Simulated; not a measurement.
A plane-wave DFT run (scalar-relativistic PAW potentials unless the input names others): input and command.

```yaml
crystal:
  lattice:
    - [3.1221891961, 2.17262e-05, 7.65459e-05]
    - [-1.5610757826, 2.7039256143, -2.42242e-05]
    - [0.0001216255, 2.57755e-05, 4.9620453431]
  atoms:
    - { symbol: Ta, position: [0.333314027, 0.6666654125, 0.2525355579] }
    - { symbol: Ta, position: [0.6666851317, 0.3333342196, 0.7474645518] }
    - { symbol: C, position: [8.413e-07, 3.679e-07, -1.097e-07] }
basis:
  ecutwfc: 420
kpoints:
  mp_grid: { grid: [12, 12, 8] }
hamiltonian:
  xc: pbe
  pseudopotentials: { kind: nc }
scf:
  occupations: { method: gaussian, width: 0.15 }
  max_iter: 50
output:
  forces: true
  eigenvalues: true
  stress: true
magnetization:
  spin_polarized: true
  spin_orbit: true
```

```bash
dft run input.yaml --threads 1 --pin off --max-ram 2560MiB --backend cpu --events-out ev --progress --plain --runs-dir out
```

What will the program do with this input?

The program refuses it, because of spin-orbit coupling on scalar files and without noncollinear: true (magnetization: not typed → {"spin_polarized": true, "spin_orbit": true}; hamiltonian.pseudopotentials: not typed → {"kind": "nc"}). Without those keys it is accepted.

Abridged log:
```
Error: 2 input errors — fix all and re-run
  1. inconsistent input (magnetization.spin_orbit, magnetization.noncollinear): true requires noncollinear: true — spin–orbit coupling acts on 2-spinor wavefunctions; set both flags
  2. inconsistent input (magnetization.spin_orbit, hamiltonian.pseudopotentials.kind): true requires a fully-relativistic hamiltonian.pseudopotentials.kind (nc_fr or paw_fr), or kind: all_electron without datasets and paw, which then solves Dirac's equation on LAPW. paw_fr resolves this project's PAW files (source: dft) by j as it reads them
```